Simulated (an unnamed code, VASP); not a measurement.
# One calculation of Li, two programs

```
CELL_PARAMETERS angstrom
-1.72635 1.72635 1.72635
1.72635 -1.72635 1.72635
1.72635 1.72635 -1.72635
ATOMIC_POSITIONS crystal
Li 0.00000 0.00000 0.00000
```

Change from the starting cell: volume scaled by 0.96, PAW files.

Alike in both runs: task electric field gradients; functional PBEsol; k mesh 15 × 15 × 15; occupations fermi-dirac, width 0.08 eV; no spin polarisation.

```csv
,VASP,unnamed code
version,VASP 6.6.1,unnamed code
potentials or method,"VASP PAW PBE potentials, release 64 (Li_sv)","PAW with the unnamed code's default frozen-core files, scalar-relativistic"
plane-wave cutoff (eV),520,420
valence electrons in the cell,3,3
```

|  | VASP | unnamed code | unnamed code less VASP |
| --- | --- | --- | --- |
| Vzz of the field gradient on the site that differs most (V/Å²) | 0.0 | 0.0 | -0.01 |

How long it took:

- unnamed code: 1.5 s of wall time on 1 thread of an Arm Neoverse V2, started by `dft run input.yaml --threads 1 --pin off --max-ram 3072MiB --backend cpu --events-out ev --progress --plain --runs-dir out`.

Each run was timed once on a host shared with other jobs, which can slow it. A time includes anything else that the run computed. The unnamed code was a development build. These times show the scale of the cost.
